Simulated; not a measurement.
# K2S: short molecular dynamics

The task here is to estimate one member of a computed series from the others.

Computed with an electronic-structure code (DFT PBE, scalar-relativistic, plane waves, PAW, unless a step's input says otherwise).

## The system as given

It takes space group Fm-3m (No. 225, cubic). The conventional cell has a = 7.391 Å, b = 7.391 Å, c = 7.391 Å, α = 90.00°, β = 90.00°, γ = 90.00°. Around K (site symmetry -43m) lie 4 S at 3.20 Å. S (site symmetry m-3m) is surrounded by 8 K at 3.20 Å.

Coordinates:

```cif
data_structure
_symmetry_space_group_name_H-M 'P 1'
_symmetry_Int_Tables_number 1
_cell_length_a 9.0521
_cell_length_b 9.0521
_cell_length_c 9.0521
_cell_angle_alpha 80.406
_cell_angle_beta 70.529
_cell_angle_gamma 60.000
_cell_volume 605.62
loop_
_atom_site_label
_atom_site_type_symbol
_atom_site_fract_x
_atom_site_fract_y
_atom_site_fract_z
_atom_site_occupancy
K1 K 0.87500 0.00000 0.37500 1
K2 K 0.20833 0.33333 0.37500 1
K3 K 0.54167 0.66667 0.37500 1
K4 K 0.04167 0.66667 0.87500 1
K5 K 0.37500 0.00000 0.87500 1
K6 K 0.70833 0.33333 0.87500 1
K7 K 0.62500 0.00000 0.12500 1
K8 K 0.95833 0.33333 0.12500 1
K9 K 0.29167 0.66667 0.12500 1
K10 K 0.79167 0.66667 0.62500 1
K11 K 0.12500 0.00000 0.62500 1
K12 K 0.45833 0.33333 0.62500 1
S1 S 0.00000 0.00000 0.00000 1
S2 S 0.33333 0.33333 0.00000 1
S3 S 0.66667 0.66667 0.00000 1
S4 S 0.16667 0.66667 0.50000 1
S5 S 0.50000 0.00000 0.50000 1
S6 S 0.83333 0.33333 0.50000 1
```

No relaxation comes first: the listed cell is the starting point.

The first run:

input.yaml reads:

```yaml
crystal:
  lattice:
    - [-3.6955, -3.6955, 7.391]
    - [3.6955, -7.391, 3.6955]
    - [3.6955, 3.6955, 7.391]
  atoms:
    - { symbol: K, position: [0.875, 0.0, 0.375] }
    - { symbol: K, position: [0.2083333333, 0.3333333333, 0.375] }
    - { symbol: K, position: [0.5416666667, 0.6666666667, 0.375] }
    - { symbol: K, position: [0.0416666667, 0.6666666667, 0.875] }
    - { symbol: K, position: [0.375, 0.0, 0.875] }
    - { symbol: K, position: [0.7083333333, 0.3333333333, 0.875] }
    - { symbol: K, position: [0.625, 1.0, 0.125] }
    - { symbol: K, position: [0.9583333333, 0.3333333333, 0.125] }
    - { symbol: K, position: [0.2916666667, 0.6666666667, 0.125] }
    - { symbol: K, position: [0.7916666667, 0.6666666667, 0.625] }
    - { symbol: K, position: [0.125, 0.0, 0.625] }
    - { symbol: K, position: [0.4583333333, 0.3333333333, 0.625] }
    - { symbol: S, position: [0.0, 0.0, 0.0] }
    - { symbol: S, position: [0.3333333333, 0.3333333333, 0.0] }
    - { symbol: S, position: [0.6666666667, 0.6666666667, 0.0] }
    - { symbol: S, position: [0.1666666667, 0.6666666667, 0.5] }
    - { symbol: S, position: [0.5, 0.0, 0.5] }
    - { symbol: S, position: [0.8333333333, 0.3333333333, 0.5] }
  symmetry: { detect: false }
basis:
  ecutwfc: 420
kpoints:
  mp_grid: { grid: [2, 2, 1], shift: [0.5, 0.5, 0.0] }
hamiltonian:
  xc: pbe
scf:
  occupations: { method: gaussian, width: 0.1 }
output:
  forces: true
  stress: true
  eigenvalues: true
```

Started as:

```console
$ dft run input.yaml --threads 4 --pin off --max-ram 5120MiB --backend cpu --events-out ev --progress --plain --runs-dir out
```

Steps of the session up to this table: The perfect supercell on the trajectory's mesh; Dynamics at 200 K.

One of the session's tables, all rows but one given; the rest of the session is left out.

Pair distribution functions g(r) over the second half, up to half the cell's height:

| r (Å) | K-S | K-K |
| --- | --- | --- |
| 2.75 | 0.0 | 0.0 |
| 2.85 | 0.1 | 0.0 |
| 2.95 | 0.8 | 0.0 |
| 3.05 | 4.3 | 0.0 |
| 3.15 | 12.3 | 0.0 |
| 3.25 | ? | ? |
| 3.35 | 3.0 | 0.2 |
| 3.45 | 1.8 | 0.7 |
| 3.55 | 0.1 | 3.1 |
| 3.65 | 0.0 | 5.1 |

Q: Estimate the row for r (Å) = 3.25 from the others.

Worked estimate for «K-S». A straight line through the neighbours (3.15, 12.3) and (3.35, 3.0) gives 12.3 + (3.0 − 12.3) × (3.25 − 3.15) / (3.35 − 3.15) = 7.7; a parabola fitted to 4 rows on both sides gives 9.2.

**Answer.** K-S: 8.9; K-K: 0.0. In «K-S» the line misses by -1.2 and the parabola by +0.3.

To keep in mind: Warnings in the runs' records: stress scf threshold loose, symmetry auto disabled.

Wall times with 18 atoms in the input, where recorded: PBE single point (2 runs), 2.1 to 39 s each; PBE dynamics run, 51 s. They ran on 4 threads (processor not recorded). This isn't a like-for-like benchmark. The program was a development build.
